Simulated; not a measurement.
## Stiffness of BiF₃ from strained cells

```
CELL_PARAMETERS angstrom
0.00000 2.89265 2.89265
2.89265 0.00000 2.89265
2.89265 2.89265 0.00000
ATOMIC_POSITIONS crystal
Bi 0.00000 0.00000 0.00000
F 0.50000 0.50000 0.50000
F 0.25000 0.25000 0.25000
F 0.75000 0.75000 0.75000
```

Atom numbers follow the list: Bi1, F2, F3, F4.

The geometry is COD entry 7202529, unchecked; take it as a test cell.

Spin–orbit coupling is left out, though it moves levels of the heavy atoms by tenths of an eV or more.

The calculation used DFT, LDA, all-electron LAPW, scalar-relativistic.

Numerical set-up: a Γ-centred 8×8×8 k mesh, Fermi–Dirac smearing of 0.01 eV, basis error target 0.5 meV/atom, no spin polarisation.

The unstrained cell is at -11.24 GPa. Large strains and very small stresses are left out. Each strain is applied once, with fractional coordinates held (clamped ions), and σ below is the change of stress, positive in tension. One finite strain gives stress–strain coefficients at this pressure with an error of the order of the strain times third-order constants, a few per cent for each per cent of strain.

(1) Estimate the stiffness probed by this change, and the stress that it gives: equal xy, yz and zx engineering shear strains of -1 %.

(2) Estimate the stiffness probed by this change, and the stress that it gives: equal xy, yz and zx engineering shear strains of +1 %.

(3) The two estimates of C44 (clamped ions) differ. Why, and which value is best?

Answers

(1) σxy = -0.74 GPa and γxy = 2εxy = -0.0100, so C44 (clamped ions) = σxy/γxy = 74 GPa.

(2) σxy = 0.69 GPa and γxy = 2εxy = 0.0100, so C44 (clamped ions) = σxy/γxy = 69 GPa.

(3) Finite strains add third-order terms, which change sign with the strain; interpolating the two linearly to zero strain gives 71 GPa, the better value.

Run times: 3 timed runs behind this (inputs of 4 atoms) needed 46 to 66 s of wall time each, on one thread of Arm Neoverse V1. Launch command: `dft run input.yaml --threads 1 --pin off --max-ram 4096MiB --backend cpu --events-out ev --progress --plain --runs-dir out`. The hosts were shared, and the program was a development build.
